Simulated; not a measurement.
Start of a relaxation of Al3Ni2:

```
Al Ni
1.0
     3.56730    0.00000    0.00000
     0.00000    3.56730    0.00000
     0.00000    0.00000    5.53029
Al Ni
3 2
Direct
  0.50000 0.00000 0.46271
  0.00000 0.50000 0.46271
  0.50000 0.50000 0.59794
  0.00000 0.00000 0.32225
  0.00000 0.00000 0.89448
```

The calculation used DFT PBE, scalar-relativistic, plane waves, PAW. Cutoff 420 eV, Gaussian smearing, Γ-centred meshes. Cell and atoms relax first on a coarse mesh and then on a finer one. In between, the cell is made exact in the group found at 0.06 Å. In metals the finer mesh still leaves noise of several meV/atom or more. The steps can't lower the symmetry of their start. Collinear spin, starting moments Ni 2.0 (×2) μB; they died out on the coarse mesh, so the last step has no spin.

A guess keeps its type if space group and coordination stay and the shape of the cell changes little (axis ratios within about 15 %, angles within 6°); the volume may change.

Task: Does this structure survive the relaxation?

Result: It doesn't keep its type. The symmetry goes from P4mm (No. 99) to P4/mmm (No. 123). The volume per atom grows by 4.5 %, from 14.1 to 14.7 Å³. The shortest distance goes from 1.93 Å (Al–Al) to 2.24 Å (Ni–Ni). Counting neighbours within 15 % of an atom's shortest distance, the start has Al 4, Ni 1/4 and the end Al 4/16, Ni 5. In detail, at the end Al on a site of symmetry mmm is surrounded by 4 Ni at 2.35 Å, 4 Al at 2.74 Å and 4 Al at 3.12 Å; Al on a site of symmetry 4/mmm is surrounded by 8 Ni at 2.96 Å and 8 Al at 3.12 Å; Ni has 1 Ni at 2.24 Å, 4 Al at 2.35 Å, 1 Ni at 2.65 Å and 4 Al at 2.96 Å.

```cif
data_structure
_symmetry_space_group_name_H-M 'P 1'
_symmetry_Int_Tables_number 1
_cell_length_a 3.8757
_cell_length_b 3.8757
_cell_length_c 4.8967
_cell_angle_alpha 90.000
_cell_angle_beta 90.000
_cell_angle_gamma 90.000
_cell_volume 73.56
loop_
_atom_site_label
_atom_site_type_symbol
_atom_site_fract_x
_atom_site_fract_y
_atom_site_fract_z
_atom_site_occupancy
Al1 Al 0.50000 0.00000 0.00000 1
Al2 Al 0.00000 0.50000 0.00000 1
Al3 Al 0.50000 0.50000 0.50000 1
Ni1 Ni 0.00000 0.00000 0.72906 1
Ni2 Ni 0.00000 0.00000 0.27094 1
```

The last run used a 10×10×8 mesh (in the run's order of axes) for its 5-atom cell and Gaussian smearing of 0.10 eV. Trial moments died out on the coarse mesh, so the last step has no spin; another magnetic start might hold. A structure relaxed within its symmetry needn't be a true minimum. Another cell of Al3Ni2 relaxed alike, in P-3m1 (a Materials Project cell), lies 0.43 eV/atom lower, so this cell isn't the stable form at this level.

In counts of neighbours, a slash parts the counts of unlike sites.

Wall-clock times with 5 atoms in the input, where recorded: PBE single point, 27 s; PBE cell relaxation (3 runs), 53 s to 5.5 min each. They ran on one thread of Arm Neoverse V1. Launch command: `dft run input.yaml --threads 1 --pin off --max-ram 2560MiB --backend cpu --events-out ev --progress --plain --runs-dir out`. The times give a sense of scale, and aren't a controlled comparison. The hosts were shared, and the program was a development build.
